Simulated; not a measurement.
Gradients around a point defect in NaH with an H vacancy

Defect: an H vacancy, cell charge +1, 53 atoms; a supercell of NaH (rock salt type, Fm-3m) built from a computed structure from the Materials Project (it need not be an observed phase), with the ions relaxed around the defect (PBE).

Space group Fm-3m (No. 225); a = 14.3185 Å.

| site | Wyckoff | site symmetry | x | y | z |
| --- | --- | --- | --- | --- | --- |
| Na1 | 32f | .3m | 0.3330 | 0.8330 | 0.8330 |
| Na2 | 24e | 4m.m | 0.5000 | 0.0000 | 0.8198 |
| Na6 | 48h | m.m2 | 0.8335 | 0.1665 | 0.0000 |
| Na27 | 4a | m-3m | 0.0000 | 0.5000 | 0.5000 |
| H28 | 48i | m.m2 | 0.6632 | 0.1632 | 0.0000 |
| H31 | 32f | .3m | 0.8334 | 0.1666 | 0.1666 |
| H41 | 24e | 4m.m | 0.0000 | 0.5000 | 0.3352 |

One atom of each set is listed; the run and its k-mesh use a cell of 53 atoms with edges of 10.12, 10.12, 10.12 Å.

The vacancy sits at fractional position (0.5000, 0.0000, 0.0000).

The numbers come from a DFT calculation (PBE, plane waves and PAW, scalar-relativistic, 420 eV cutoff, Γ-centred 3×3×3 k-points, Fermi–Dirac smearing 0.01 eV, cell charge +1).

C_Q = eQV_zz/h, which is 24.18 MHz for Q = 1 b and V_zz = 10²¹ V/m²; η = (V_xx − V_yy)/V_zz.

Moments used: Q(23Na) = 104.0 mb; Q(2H) = 2.858 mb.

Q: List the sites by distance from the defect with their parameters.

A: The run is not spin-polarised.

```csv
site,atoms alike,distance (Å),V_zz (10²¹ V/m²),η,C_Q (MHz)
Na2,6,2.58,0.86,0.00,2.16
H28,12,3.30,-0.024,0.94,-0.002
Na1,8,4.14,-0.091,0.00,-0.228
H41,6,4.80,0.050,0.00,0.003
Na6,12,5.34,-0.17,0.29,-0.425
H31,8,5.85,<0.005,–,≈0
Na27,1,7.16,0.00,–,0
```

In the pure host every site is cubic and has no gradient, so all of these come from the defect and its images; values under about 0.05 can also be noise of the relaxation.

The defect repeats with the cell of 53 atoms, so it feels its images. Na6, H31 and Na27 lie about as near to a second image as to the first, so V_zz and η there (zeros too) aren't those beside a lone defect. A uniform background compensates the cell's charge.

The run behind this (53 atoms in its input) needed 1.9 min of wall time on one thread of Arm Neoverse V2, with a peak memory of 1.3 GiB. The command was `dft run input.yaml --threads 1 --pin off --max-ram 3072MiB --backend cpu --events-out ev --progress --plain --runs-dir out`. The machine was shared with other jobs. The program was a development build.
